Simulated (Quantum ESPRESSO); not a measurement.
# HfTe2 (P-3m1) in Quantum ESPRESSO: further runs

Runs on HfTe2. Level: LDA. Tasks: phonons, Wannier functions.

Program: Quantum ESPRESSO 7.5. These are calculated values, not measurements. Logs are shortened: lines on timing, memory, paths and dates and some standing lists are left out, and cuts for length are marked.

**1. The structure**

Symmetry: P-3m1, No. 164, trigonal system. Conventional cell: a = 3.992 Å, b = 3.992 Å, c = 7.032 Å, α = 90.00°, β = 90.00°, γ = 120.00°. Around Hf (site symmetry -3m) lie 6 Te at 2.89 Å. Around Te (site symmetry 3m) lie 3 Hf at 2.89 Å.

The cell is a database's computed one.

**2. Phonons, LDA**

Contents of pw.in:

```
&CONTROL
  calculation = 'scf'
  prefix = 'pwscf'
  outdir = './tmp'
  pseudo_dir = './pseudo'
  tprnfor = .true.
  tstress = .true.
  disk_io = 'low'
/
&SYSTEM
  ibrav = 0
  nat = 3
  ntyp = 2
  ecutwfc = 36
  ecutrho = 216
  nbnd = 19
  occupations = 'smearing'
  smearing = 'gaussian'
  degauss = 0.01999163
/
&ELECTRONS
  conv_thr = 6d-10
  electron_maxstep = 120
  mixing_beta = 0.5
/
ATOMIC_SPECIES
Hf   178.4900 Hf.LDA_PW-JTH.UPF
Te   127.6000 Te.LDA_PW-JTH.UPF
CELL_PARAMETERS angstrom
   3.9924001523    0.0000000000    0.0000000000
  -1.9962000762    3.4575199540    0.0000000000
   0.0000000000    0.0000000000    7.0323627100
ATOMIC_POSITIONS crystal
Hf     0.0000000000    0.0000000000    0.0000000000
Te     0.6666666667    0.3333333333    0.7526993500
Te     0.3333333333    0.6666666667    0.2473006500
K_POINTS automatic
8 8 4 0 0 0
```

Contents of relax.in:

```
&CONTROL
  calculation = 'vc-relax'
  prefix = 'pwscf'
  outdir = './tmp'
  pseudo_dir = './pseudo'
  tprnfor = .true.
  tstress = .true.
  disk_io = 'low'
  nstep = 40
  forc_conv_thr = 0.0001
  etot_conv_thr = 1d-06
/
&SYSTEM
  ibrav = 0
  nat = 3
  ntyp = 2
  ecutwfc = 36
  ecutrho = 216
  nbnd = 19
  occupations = 'smearing'
  smearing = 'gaussian'
  degauss = 0.01999163
/
&ELECTRONS
  conv_thr = 6d-10
  electron_maxstep = 120
  mixing_beta = 0.5
/
&IONS
  ion_dynamics = 'bfgs'
/
&CELL
  cell_dynamics = 'bfgs'
  press = 0
  press_conv_thr = 0.2
/
ATOMIC_SPECIES
Hf   178.4900 Hf.LDA_PW-JTH.UPF
Te   127.6000 Te.LDA_PW-JTH.UPF
CELL_PARAMETERS angstrom
   3.9924001523    0.0000000000    0.0000000000
  -1.9962000762    3.4575199540    0.0000000000
   0.0000000000    0.0000000000    7.0323627100
ATOMIC_POSITIONS crystal
Hf     0.0000000000    0.0000000000    0.0000000000
Te     0.6666666667    0.3333333333    0.7526993500
Te     0.3333333333    0.6666666667    0.2473006500
K_POINTS automatic
8 8 4 0 0 0
```

Contents of scf2.in:

```
&CONTROL
  calculation = 'scf'
  prefix = 'pwscf'
  outdir = './tmp'
  pseudo_dir = './pseudo'
  tprnfor = .true.
  tstress = .true.
  disk_io = 'low'
/
&SYSTEM
  ibrav = 0
  nat = 3
  ntyp = 2
  ecutwfc = 36
  ecutrho = 216
  nbnd = 19
  occupations = 'smearing'
  smearing = 'gaussian'
  degauss = 0.01999163
/
&ELECTRONS
  conv_thr = 1d-13
  electron_maxstep = 120
  mixing_beta = 0.5
  startingpot = 'file'
  startingwfc = 'file'
/
ATOMIC_SPECIES
Hf   178.4900 Hf.LDA_PW-JTH.UPF
Te   127.6000 Te.LDA_PW-JTH.UPF
CELL_PARAMETERS angstrom
   3.8428188694    0.0000000000    0.0000000000
  -1.9214094347    3.3279787631    0.0000000000
   0.0000000000    0.0000000000    6.4756774994
ATOMIC_POSITIONS crystal
Hf     0.0000000000    0.0000000000    0.0000000000
Te     0.6666666667    0.3333333333    0.7271422531
Te     0.3333333333    0.6666666667    0.2728577469
K_POINTS automatic
8 8 4 0 0 0
```

Contents of ph.in:

```
phonons of HfTe2
&INPUTPH
  prefix = 'pwscf'
  outdir = './tmp'
  tr2_ph = 1d-16
  fildyn = 'dyn'
  niter_ph = 60
  alpha_mix(1) = 0.4
/
0.0000000000 0.0000000000 0.0000000000
```

Contents of dynmat.in:

```
&INPUT
  fildyn = 'dyn'
  asr = 'crystal'
  filout = 'dynmat.disp'
  fileig = 'dynmat.eig'
/
```

Potentials or basis: JTH 2.0 LDA.

On the command line:

```console
> OMP_NUM_THREADS=1 pw.x -in pw.in > pw.out
> OMP_NUM_THREADS=1 pw.x -in relax.in > relax.out
> OMP_NUM_THREADS=1 pw.x -in scf2.in > scf2.out
> OMP_NUM_THREADS=1 ph.x -in ph.in > ph.out
> OMP_NUM_THREADS=1 dynmat.x -in dynmat.in > dynmat.out
```

pw.out:

```text
This program is part of the open-source Quantum ESPRESSO suite
     for quantum simulation of materials; please cite
         "P. Giannozzi et al., J. Phys.:Condens. Matter 21 395502 (2009);
         "P. Giannozzi et al., J. Phys.:Condens. Matter 29 465901 (2017);
         "P. Giannozzi et al., J. Chem. Phys. 152 154105 (2020);
     in publications or presentations arising from this work. More details at

     file Hf.LDA_PW-JTH.UPF: wavefunction(s)  5S 5P 6P 5D 0D renormalized
     file Te.LDA_PW-JTH.UPF: wavefunction(s)  0S 0P renormalized
     Message from routine setup:
     using ibrav=0 with symmetry is DISCOURAGED, use correct ibrav instead

     G-vector sticks info
     --------------------
     sticks:   dense  smooth     PW     G-vecs:    dense   smooth      PW
     Sum         847     559    163                35109    19125    3105

     Using Slab Decomposition

     bravais-lattice index     =            0
     lattice parameter (alat)  =       7.5445  a.u.
     unit-cell volume          =     655.0834 (a.u.)^3
     number of atoms/cell      =            3
     number of atomic types    =            2
     number of electrons       =        24.00
     number of Kohn-Sham states=           19
     kinetic-energy cutoff     =      36.0000  Ry
     charge density cutoff     =     216.0000  Ry
     scf convergence threshold =      6.0E-10
     mixing beta               =       0.5000
     number of iterations used =            8  plain     mixing
     Exchange-correlation= SLA PW NOGX NOGC
                           (   1   4   0   0   0   0   0)

     celldm(1)=   7.544543  celldm(2)=   0.000000  celldm(3)=   0.000000
     celldm(4)=   0.000000  celldm(5)=   0.000000  celldm(6)=   0.000000

     crystal axes: (cart. coord. in units of alat)
               a(1) = (   1.000000   0.000000   0.000000 )
               a(2) = (  -0.500000   0.866025   0.000000 )
               a(3) = (   0.000000   0.000000   1.761437 )

     reciprocal axes: (cart. coord. in units 2 pi/alat)
               b(1) = (  1.000000  0.577350 -0.000000 )
               b(2) = (  0.000000  1.154701  0.000000 )
               b(3) = (  0.000000 -0.000000  0.567718 )

     PseudoPot. # 1 for Hf read from file:
     Hf.LDA_PW-JTH.UPF
     Pseudo is Projector augmented-wave + core cor, Zval = 12.0
     Generated using ATOMPAW code
     Shape of augmentation charge: SINC**2
     Using radial grid of 1119 points,  6 beta functions with:
                l(1) =   0
                l(2) =   0
                l(3) =   1
                l(4) =   1
                l(5) =   2
                l(6) =   2
     Q(r) pseudized with 0 coefficients

     PseudoPot. # 2 for Te read from file:
     Te.LDA_PW-JTH.UPF
     Pseudo is Projector augmented-wave + core cor, Zval =  6.0
     Generated using ATOMPAW code
     Shape of augmentation charge: SINC**2
     Using radial grid of 1093 points,  4 beta functions with:
                l(1) =   0
                l(2) =   0
                l(3) =   1
                l(4) =   1
     Q(r) pseudized with 0 coefficients

     atomic species   valence    mass     pseudopotential
     Hf               12.00   178.49000     Hf( 1.00)
     Te                6.00   127.60000     Te( 1.00)

     12 Sym. Ops., with inversion, found

   Cartesian axes

     site n.     atom                  positions (alat units)
         1        Hf     tau(   1) = (   0.0000000   0.0000000   0.0000000  )
         2        Te     tau(   2) = (   0.5000000   0.2886751   1.3258327  )
         3        Te     tau(   3) = (  -0.0000000   0.5773503   0.4356046  )

     number of k points=    35  Gaussian smearing, width (Ry)=  0.0200
                       cart. coord. in units 2pi/alat
        k(    1) = (   0.0000000   0.0000000   0.0000000), wk =   0.0078125
        k(    2) = (   0.0000000   0.0000000   0.1419295), wk =   0.0156250
        k(    3) = (   0.0000000   0.0000000  -0.2838591), wk =   0.0078125
        k(    4) = (   0.0000000   0.1443376   0.0000000), wk =   0.0468750
        k(    5) = (   0.0000000   0.1443376   0.1419295), wk =   0.0468750
        k(    6) = (   0.0000000   0.1443376  -0.2838591), wk =   0.0468750
[... 27 lines left out ...]
        k(   34) = (  -0.1250000   0.3608439  -0.1419295), wk =   0.0937500
        k(   35) = (  -0.1250000   0.5051815  -0.1419295), wk =   0.0937500

     Dense  grid:    35109 G-vectors     FFT dimensions: (  36,  36,  64)

     Smooth grid:    19125 G-vectors     FFT dimensions: (  30,  30,  54)

     Check: negative core charge=   -0.000005

     Initial potential from superposition of free atoms

     starting charge      23.9981, renormalised to      24.0000

     negative rho (up, down):  9.830E-03 0.000E+00
     Starting wfcs are   34 randomized atomic wfcs

     Self-consistent Calculation

     iteration #  1     ecut=    36.00 Ry     beta= 0.50
     Davidson diagonalization with overlap
     ethr =  1.00E-02,  avg # of iterations =  3.4

     Threshold (ethr) on eigenvalues was too large:
     Diagonalizing with lowered threshold

     Davidson diagonalization with overlap
     ethr =  3.31E-04,  avg # of iterations =  2.9

     negative rho (up, down):  1.191E-02 0.000E+00

     total energy              =   -1380.90554563 Ry
     estimated scf accuracy    <       0.07959088 Ry

     iteration #  2     ecut=    36.00 Ry     beta= 0.50
     Davidson diagonalization with overlap
     ethr =  3.32E-04,  avg # of iterations =  2.0

     negative rho (up, down):  1.178E-02 0.000E+00

     total energy              =   -1380.90672132 Ry
     estimated scf accuracy    <       0.06959722 Ry

     iteration #  3     ecut=    36.00 Ry     beta= 0.50
     Davidson diagonalization with overlap
     ethr =  2.90E-04,  avg # of iterations =  2.0
[... 51 lines left out ...]
     iteration #  9     ecut=    36.00 Ry     beta= 0.50
     Davidson diagonalization with overlap
     ethr =  3.40E-10,  avg # of iterations =  2.0

     negative rho (up, down):  1.280E-02 0.000E+00

     total energy              =   -1380.92357264 Ry
     estimated scf accuracy    <          2.3E-09 Ry

     iteration # 10     ecut=    36.00 Ry     beta= 0.50
     Davidson diagonalization with overlap
     ethr =  9.72E-12,  avg # of iterations =  4.9

     negative rho (up, down):  1.279E-02 0.000E+00

     End of self-consistent calculation

          k = 0.0000 0.0000 0.0000 (  2383 PWs)   bands (ev):

   -56.1247 -24.6974 -24.6974 -24.6935  -5.2642  -4.0065   1.9016   4.6709
     4.6709   6.6336   7.1590   7.1590   7.6753   7.7081   7.7081  10.7658
    10.8346  10.8346  11.2403

          k = 0.0000 0.0000 0.1419 (  2359 PWs)   bands (ev):

   -56.1247 -24.6974 -24.6974 -24.6935  -5.1836  -4.1490   2.3024   4.6868
     4.6868   5.5850   7.0932   7.0932   7.7002   7.7002   8.0274  10.9976
    10.9976  11.3182  11.6702

          k = 0.0000 0.0000-0.2839 (  2390 PWs)   bands (ev):

   -56.1247 -24.6974 -24.6974 -24.6935  -5.0778  -4.3136   2.9117   4.6135
     4.7031   4.7031   7.0298   7.0298   7.6917   7.6917   8.1460  11.1726
    11.1726  11.4819  12.7536
[... 43 lines left out ...]
          k = 0.0000 0.4330 0.1419 (  2393 PWs)   bands (ev):

   -56.1235 -24.7515 -24.7101 -24.6824  -4.1906  -3.7706   2.2092   3.1705
     4.0133   4.6460   5.6689   5.7890   6.8777   9.0428   9.2956  10.3440
    10.9496  10.9602  11.6245

          k = 0.0000 0.4330-0.2839 (  2396 PWs)   bands (ev):

   -56.1235 -24.7515 -24.7101 -24.6824  -4.1094  -3.8649   2.2584   3.0271
     4.3714   4.6276   5.3769   5.8188   6.8822   9.0759   9.2137  10.6567
    10.8113  10.9863  11.5599

          k = 0.0000-0.5774 0.0000 (  2392 PWs)   bands (ev):

   -56.1233 -24.7606 -24.7123 -24.6805  -3.9119  -3.7661   1.8550   3.4335
     4.2436   4.5323   4.6654   5.6004   6.9443   9.1452   9.1458  10.1827
    11.4583  11.5503  12.7026

          k = 0.0000-0.5774 0.1419 (  2400 PWs)   bands (ev):

   -56.1233 -24.7606 -24.7123 -24.6805  -3.9560  -3.7130   1.8208   3.1533
     4.2463   4.5961   5.0662   5.7201   6.8898   9.1448   9.1451  10.1640
    11.1327  11.5591  11.8747

          k = 0.0000-0.5774-0.2839 (  2392 PWs)   bands (ev):

   -56.1233 -24.7606 -24.7123 -24.6805  -3.9859  -3.6739   1.7856   2.9666
     4.2853   4.5382   5.5427   5.8311   6.7539   9.1437   9.1545  10.5181
    10.7166  10.8684  12.1558

          k = 0.1250 0.2165 0.0000 (  2397 PWs)   bands (ev):

   -56.1242 -24.7216 -24.7044 -24.6884  -4.8244  -3.9026   2.4707   3.8800
     4.5197   4.8111   5.6612   6.3978   7.6459   8.4341   8.7333  10.2996
    10.8261  12.6238  13.4135

          k = 0.1250 0.2165 0.1419 (  2384 PWs)   bands (ev):

   -56.1242 -24.7216 -24.7044 -24.6884  -4.7504  -4.0125   2.7366   3.7864
     4.4853   4.8752   5.6308   6.0225   7.7807   8.3108   9.0572  10.3220
    10.4816  12.6102  13.3333

          k = 0.1250 0.2165-0.2839 (  2388 PWs)   bands (ev):
[... 83 lines left out ...]
          k = 0.0000 0.2887-0.1419 (  2383 PWs)   bands (ev):

   -56.1240 -24.7292 -24.7049 -24.6870  -4.6118  -3.9929   2.9181   3.4783
     4.3175   4.8230   5.5816   5.8372   7.3075   8.7051   8.7986  10.6737
    11.0437  12.2545  13.0737

          k = 0.0000 0.4330-0.1419 (  2393 PWs)   bands (ev):

   -56.1235 -24.7515 -24.7101 -24.6824  -4.0954  -3.8869   2.3961   3.1874
     4.2496   4.7065   4.8365   5.6793   7.0298   9.0507   9.0623  10.7034
    11.1418  11.9120  12.3537

          k =-0.1250 0.3608-0.1419 (  2382 PWs)   bands (ev):

   -56.1237 -24.7416 -24.7120 -24.6838  -4.2758  -3.9019   2.9486   3.1384
     4.0453   4.6021   5.0387   5.4191   7.7914   8.4137   9.2464  10.2418
    11.3368  12.2306  12.9446

          k =-0.1250 0.5052-0.1419 (  2390 PWs)   bands (ev):

   -56.1233 -24.7556 -24.7174 -24.6806  -3.8890  -3.7965   2.1266   3.1855
     4.3103   4.4599   4.7583   5.0093   7.6308   8.9024   9.1515  10.3068
    10.9330  12.1791  12.4366

     the Fermi energy is     6.8023 ev

!    total energy              =   -1380.92357264 Ry
     total all-electron energy =     -1380.923573 Ry
     estimated scf accuracy    <          2.2E-10 Ry
     smearing contrib. (-TS)   =      -0.00197072 Ry
     internal energy E=F+TS    =   -1380.92160192 Ry

     The total energy is F=E-TS. E is the sum of the following terms:
     one-electron contribution =     -57.21322608 Ry
     hartree contribution      =      35.74955653 Ry
     xc contribution           =     -41.18112693 Ry
     ewald contribution        =     -83.83247351 Ry
     one-center paw contrib.   =   -1234.44433192 Ry

     convergence has been achieved in  10 iterations

     negative rho (up, down):  1.279E-02 0.000E+00

     Forces acting on atoms (cartesian axes, Ry/au):

     atom    1 type  1   force =     0.00000000    0.00000000    0.00000000
     atom    2 type  2   force =     0.00000000    0.00000000    0.00863637
     atom    3 type  2   force =    -0.00000000    0.00000000   -0.00863637

     Total force =     0.012214     Total SCF correction =     0.000033

     Computing stress (Cartesian axis) and pressure

     negative rho (up, down):  1.279E-02 0.000E+00
          total   stress  (Ry/bohr**3)                   (kbar)     P=      -37.95
  -0.00028174  -0.00000000  -0.00000000          -41.44       -0.00       -0.00
  -0.00000000  -0.00028174  -0.00000000           -0.00      -41.44       -0.00
   0.00000000   0.00000000  -0.00021051            0.00        0.00      -30.97

=------------------------------------------------------------------------------=
   JOB DONE.
=------------------------------------------------------------------------------=
```

Wall time 15 min (1 thread of Arm Neoverse V2, shared host); peak memory 0.19 GiB.

What came out:

| Property | Result |
| --- | --- |
| Free energy | -18788.5787 eV |
| Relaxed volume | 27.61 Å³/atom |
| Relaxed cell | a = 3.843 Å, b = 3.843 Å, c = 6.476 Å, α = 90.00°, β = 90.00°, γ = 120.00° |
| Space group after relaxing (to 0.05 Å) | P-3m1 (No. 164) |
| Pressure after relaxing | 0.0 GPa |
| Band gap on the k mesh | none (metal or under the smearing width) |
| Highest phonon frequency at Γ | 189 cm⁻¹ |

The path:
| step | energy change (eV) | largest force (eV/Å) | pressure (GPa) | volume (Å³) |
| --- | --- | --- | --- | --- |
| 1 | 0.0000 | 0.2220 | -3.80 | 97.07 |
| 2 | -0.0390 | 0.0083 | -2.58 | 95.21 |
| 3 | -0.0694 | 0.2992 | -0.87 | 92.58 |
| 4 | -0.0813 | 0.4326 | 0.14 | 90.73 |
| 5 | -0.0941 | 0.4489 | 0.69 | 89.02 |
| 6 | -0.1099 | 0.3377 | 0.81 | 87.16 |
| 7 | -0.1200 | 0.1245 | 0.30 | 85.96 |
| 8 | -0.1239 | 0.0284 | -0.13 | 85.88 |
| 9 | -0.1306 | 0.0806 | -0.69 | 85.72 |
| 10 | -0.1383 | 0.1552 | -1.04 | 85.25 |
| 11 | -0.1478 | 0.2086 | -1.19 | 84.39 |
| 12 | -0.1554 | 0.2106 | -0.90 | 83.05 |
| 13 | -0.1583 | 0.1107 | -0.59 | 83.20 |
| 14 | -0.1597 | 0.0007 | -0.02 | 82.84 |
| 15 | -0.1597 | 0.0004 | 0.00 | 82.82 |

Final structure:
```
CELL_PARAMETERS angstrom
3.84282 0.00000 0.00000
-1.92141 3.32798 0.00000
0.00000 0.00000 6.47568
ATOMIC_POSITIONS crystal
Hf 0.00000 0.00000 0.00000
Te 0.66667 0.33333 0.72714
Te 0.33333 0.66667 0.27286
```

Phonon frequencies in cm⁻¹ (negative: imaginary):
```csv
q point,frequencies
"(0.000, 0.000, 0.000)",1 1 2 107 107 117 117 152 189
```

Optical modes at Γ, degenerate ones joined:
```
cm⁻¹  components  symmetry  active in
 107           2        Eg      Raman
 117           2        Eu         IR
 152           1       A1g      Raman
 189           1       A2u         IR
```

Caveat: the mesh is thin for the phonons of a metal; the cutoff is low for these files, which shifts pressure and relaxed volume; the layers were relaxed without a dispersion term, so their spacing and the soft interlayer modes are unreliable. Spin-orbit coupling is left out, which matters for the levels of Hf, Te.

(Part 1 of 2 ends here.)
